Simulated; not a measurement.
**CoB₁₅N₁₆: course of a relaxation**

These are results of DFT PBE+D3(BJ), scalar-relativistic, plane waves, PAW, not measurements. Run with 420 eV cutoff, 2×2×2 k-mesh, shifted by half a step, Gaussian smearing of 0.01 eV, collinear spin.

What was changed: Co on a B site (Wyckoff letter a), charge +0, atoms relaxed at the host's cell; a second run, which starts from a moment of 2 μB.

In a supercell of 32 atoms the defect feels its periodic images, and the cell reads as a metal on the mesh, so a level in the gap can't be told from a carrier in the bands.

Command:

```bash
dft run input.yaml --threads 4 --pin off --max-ram 10240MiB --backend cpu --events-out ev --progress --plain --runs-dir out
```

Input:

```yaml
crystal:
  lattice:
    - [-5.0122276274, 2.8938109699, 3.2948837584]
    - [0.0, -5.7876219398, 3.2948837584]
    - [5.0122276274, 2.8938109699, 3.2948837584]
  atoms:
    - { symbol: Co, position: [0.3596073442, 0.8302210549, 1.1098684216], spin: 2.0 }
    - { symbol: B, position: [0.4895020702, 0.4863225898, 0.9874740051] }
    - { symbol: B, position: [0.7436771806, 0.2429642307, 0.9924648517] }
    - { symbol: B, position: [1.0004581823, 0.7519856904, 0.252742582] }
    - { symbol: B, position: [1.0088299602, 1.0090758377, 1.0092991683] }
    - { symbol: B, position: [0.2372229022, 0.4863262082, 0.2397435339] }
    - { symbol: B, position: [0.4883106912, 0.2421485703, 0.2385623062] }
    - { symbol: B, position: [0.7420236921, 0.7414805043, 0.4922781634] }
    - { symbol: B, position: [0.7474071646, 0.9957769747, 0.2443682507] }
    - { symbol: B, position: [0.9945423239, 0.4945129477, 0.4951939951] }
    - { symbol: B, position: [0.242206165, 0.2429576613, 0.4939153848] }
    - { symbol: B, position: [0.5024841726, 0.7519801645, 0.7507139178] }
    - { symbol: B, position: [0.4941162017, 0.995777136, 0.4976559983] }
    - { symbol: B, position: [0.7449399794, 0.4945090592, 0.7447879549] }
    - { symbol: B, position: [0.9990356227, 0.2482881063, 0.7492854275] }
    - { symbol: B, position: [0.259039649, 1.0090726675, 0.7590742159] }
    - { symbol: "N", position: [0.5700199643, 0.0718120413, 0.3202700635] }
    - { symbol: "N", position: [0.8237848842, 0.8263889723, 0.3262417928] }
    - { symbol: "N", position: [0.0777529361, 0.5782408009, 0.329567879] }
    - { symbol: "N", position: [0.3309694217, 0.0816733829, 0.5807813692] }
    - { symbol: "N", position: [0.3215742319, 0.3206729555, 0.3235895022] }
    - { symbol: "N", position: [0.57598558, 0.8263870169, 0.5740389982] }
    - { symbol: "N", position: [0.8271669992, 0.5775468991, 0.5774174331] }
    - { symbol: "N", position: [0.0895822431, 0.089803937, 0.8398368047] }
    - { symbol: "N", position: [0.0764956895, 0.3265704749, 0.577237755] }
    - { symbol: "N", position: [0.3631519431, 0.8612019106, 0.8463260209] }
    - { symbol: "N", position: [0.5793243358, 0.5782491551, 0.8280080333] }
    - { symbol: "N", position: [0.8305426623, 0.0816831094, 0.0812315534] }
    - { symbol: "N", position: [0.8269898644, 0.326573552, 0.8267454102] }
    - { symbol: "N", position: [0.0960641075, 0.861186292, 0.1133987246] }
    - { symbol: "N", position: [0.3224228843, 0.5580340119, 0.0726648226] }
    - { symbol: "N", position: [0.5733472288, 0.3206756914, 0.0718277468] }
  host:
    lattice:
      - [1.2530569068, 0.7234527425, 3.2948837584]
      - [-1.2530569068, 0.7234527425, 3.2948837584]
      - [0.0, -1.446905485, 3.2948837584]
    atoms:
      - { symbol: B, position: [0.9996975441, 0.9996975441, 0.9996975441] }
      - { symbol: "N", position: [0.3327354559, 0.3327354559, 0.3327354559] }
basis:
  ecutwfc: 420
  xc_grid: 2
kpoints:
  mp_grid: { grid: [2, 2, 2], shift: [0.5, 0.5, 0.5] }
hamiltonian:
  xc: pbe
  dispersion: d3bj
scf:
  occupations: { method: gaussian, width: 0.01 }
output:
  forces: true
  stress: false
  eigenvalues: true
  populations: true
  charged_corrections:
    defect_position: [0.24969754, 0.74969754, 0.99969754]
    epsilon: [[6.5997, 0.0, 0.0], [0.0, 6.5997, 0.0], [0.0, 0.0, 3.0904]]
  write_density: true
  write_potential: true
  elf: true
  volumetric_format: npy
magnetization:
  spin_polarized: true
relax:
  adjacent_minimum: "off"
  f_tol: 0.025
  max_steps: 45
```

F is the free energy.

Steps:

| step | F − F(1) (eV) | largest force component (eV/Å) |
| --- | --- | --- |
| 1 | 0.0000 | 0.790 |
| 2 | -0.0549 | 0.466 |
| 3 | -0.0926 | 0.252 |
| 4 | -0.0528 | 0.564 |
| 5 | -0.1081 | 0.118 |
| 6 | -0.1134 | 0.150 |
| 7 | -0.1163 | 0.091 |
| 8 | -0.1171 | 0.060 |
| 9 | -0.1174 | 0.010 |
| 10 | -0.1174 | 0.010 |
| 11 | -0.1175 | 0.007 |
| 12 | -0.1175 | 0.001 |

Relaxed structure:

```xyz
32
Lattice="-5.0122 2.8938 3.2949 0.0000 -5.7876 3.2949 5.0122 2.8938 3.2949" Properties=species:S:1:pos:R:3 pbc="T T T"
Co    3.7604   -0.7165    7.6254
B     2.4957    1.4628    6.6010
B     1.2488    3.6193    6.5108
B    -3.7313   -0.7194    6.5960
B     0.0139   -0.0043    9.8977
B     0.0129   -1.4310    3.3061
B    -1.2518    0.7043    3.2130
B    -1.2518   -0.7104    6.4978
B    -2.5215   -2.8795    6.4950
B    -2.5025    1.4559    6.5421
B     1.2598    0.7255    3.2159
B     1.2277   -0.7194    6.5960
B     0.0179   -2.8795    6.4950
B    -0.0011    1.4559    6.5421
B    -1.2518    3.6279    6.5476
B     2.4947   -2.8981    6.6028
N    -1.2518    2.1721    3.1207
N    -2.4852   -1.4433    6.5008
N     1.2646   -2.1609    3.2895
N     1.2450    2.1627    3.2181
N     0.0073    0.0151    3.2208
N    -0.0184   -1.4433    6.5008
N    -1.2518    0.7321    6.5126
N     3.7604    2.1760    3.2970
N     2.5096    0.0080    3.2268
N     2.3963   -1.4933    6.7308
N     1.2440    0.7329    6.5844
N    -3.7486    2.1627    3.2181
N    -0.0010    2.9018    6.5217
N     0.1124   -4.3871    3.4359
N    -1.2518   -2.0559    3.4353
N    -2.5109    0.0151    3.2208
```

The run converged. The run took 110 s on 4 threads of Arm Neoverse V2, with other jobs on the host, peak memory 0.94 GiB.